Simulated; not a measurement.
Li₃BrO: do energies and stresses tell the same story?

These are results of DFT r2SCAN, scalar-relativistic, plane waves, PAW, not measurements.

Plane waves to 500 eV, a k mesh through Γ of 6×6×6 on the computed 5-atom cell and Gaussian smearing (0.02 eV); no spin polarisation.

Relaxed cell: Pm-3m, a = 3.953 Å, b = 3.953 Å, c = 3.953 Å, α = 90.00°, β = 90.00°, γ = 90.00°, 5 atoms in the primitive cell. Whether it is the stable form of this composition wasn't checked.

Energies at zero smearing and pressures from the stress tensor, at volumes with shape and atoms relaxed:
```tsv
V (Å³/atom)	E − E(first) (meV/atom)	P (GPa)
11.611	0.00	3.74
11.982	-6.26	1.73
12.353	-8.20	0.00
12.723	-6.45	-1.48
13.094	-1.51	-2.75
```

Task: Check P = −dE/dV between neighbouring volumes, and get the bulk modulus from the pressures alone.

Result: With 1 eV/Å³ = 160.2 GPa:
```csv
middle V (Å³/atom),−ΔE/ΔV (GPa),mean P (GPa)
11.797,2.705,2.731
12.167,0.841,0.863
12.538,-0.760,-0.741
12.908,-2.135,-2.118
```

The two differ by 0.03 GPa at most. The mean of two end pressures misses the average over a step by about ΔV² P″/12, up to 0.03 GPa here; with that taken off 0.00 GPa remains. Around V = 12.353 Å³/atom, the two neighbours give B = −V ΔP/ΔV = 12.353 × 3.21 / 0.741 = 53.4 GPa, against B0 = 53.2 GPa from the Birch–Murnaghan fit of the energies.

Wall-clock times with 5 atoms in the input, where recorded: r2SCAN single point (5 runs), 3.6 to 36 s each; r2SCAN cell relaxation, 18 s. They ran on one thread (processor not recorded). This isn't a like-for-like benchmark. The program was a development build.
